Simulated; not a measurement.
Bands of BaFeO$_{3}$

```xyz
5
Lattice="4.0200 0.0000 0.0000 0.0000 4.0200 0.0000 0.0000 0.0000 4.0200" Properties=species:S:1:pos:R:3 pbc="T T T"
Ba    0.0000    0.0000    0.0000
Fe    2.0100    2.0100    2.0100
O     2.0100    2.0100    0.0000
O     0.0000    2.0100    2.0100
O     2.0100    0.0000    2.0100
```

Atom numbers follow the list: Ba1, Fe2, O3, O4, O5.

The geometry is COD entry 4124844, unchecked; take it as a test cell. It differs from other determinations.

Semilocal functionals without U often leave such compounds metallic or with too small a gap, and the real magnetic order may differ.

Other magnetic orders may lie lower; this is the state that the run reached.

Spin–orbit coupling is left out, though it moves levels of the heavy atoms by tenths of an eV or more.

These are results of an electronic-structure code, DFT, PBE, all-electron LAPW, scalar-relativistic, not measurements.

Sampling and basis: a Γ-centred 7×7×7 k mesh, Fermi–Dirac smearing of 0.03 eV, basis error target 0.5 meV/atom, spin-polarised from start moments Fe2 3 μB, ending with a cell moment of 3.87 μB.

Points in fractions of the reciprocal vectors of this cell: Γ (0, 0, 0), X (0, 0.5, 0), M (0.5, 0.5, 0), R (0.5, 0.5, 0.5). The path joins them by straight lines in the order Γ–X–M–Γ–R–X–R–M; legs that retrace an earlier one aren't tabulated. Energies are in eV from the Fermi level.

(1) Metal or insulator at this level of theory?

(2) Tabulate bands 30 to 35 of the spin-down channel, counted from the lowest band of the run, along the path.

Answers

(1) No gap opens: metallic or semimetallic.

(2) 
```tsv
k (1/Å)	point	band 30	band 31	band 32	band 33	band 34	band 35
0.00	Γ	-0.52	-0.52	-0.52	-0.30	-0.30	-0.30
0.20		-0.95	-0.72	-0.72	-0.30	0.08	0.08
0.39		-1.57	-0.95	-0.95	-0.28	0.49	0.58
0.59		-1.97	-1.14	-1.14	-0.27	0.49	0.95
0.78	X	-2.06	-1.22	-1.22	-0.26	0.49	1.08
0.98		-1.54	-1.43	-1.39	0.05	0.76	1.06
1.17		-1.61	-1.42	-0.80	0.52	1.02	1.03
1.37		-1.28	-1.25	-0.44	0.87	1.01	1.10
1.56	M	-1.15	-1.15	-0.33	1.00	1.00	1.14
1.84		-1.50	-1.19	-0.50	0.87	0.89	1.02
2.12		-1.62	-1.26	-0.81	0.52	0.57	0.67
2.39		-1.24	-0.96	-0.80	0.07	0.07	0.18
2.67	Γ	-0.52	-0.52	-0.52	-0.30	-0.30	-0.30
3.01		-1.19	-0.90	-0.90	0.15	0.22	0.22
3.34		-1.04	-1.04	-0.84	0.71	0.82	0.82
3.68		-0.64	-0.64	-0.45	1.22	1.27	1.27
4.02	R	-0.28	-0.28	-0.28	1.44	1.44	1.44
4.30		-0.60	-0.50	-0.39	1.30	1.31	1.34
4.57		-1.18	-0.88	-0.77	0.86	1.09	1.16
4.85		-1.45	-1.41	-1.38	0.23	1.03	1.08
5.13	X	-2.06	-1.22	-1.22	-0.26	0.49	1.08
6.23	R	-0.28	-0.28	-0.28	1.44	1.44	1.44
6.43		-0.45	-0.45	-0.29	1.37	1.37	1.39
6.62		-0.79	-0.79	-0.31	1.22	1.22	1.28
6.82		-1.06	-1.06	-0.33	1.06	1.06	1.18
7.01	M	-1.15	-1.15	-0.33	1.00	1.00	1.14
```

Run time: the run behind this (5 atoms in its input) took 72 s on 2 threads (processor not recorded). The program was a development build.
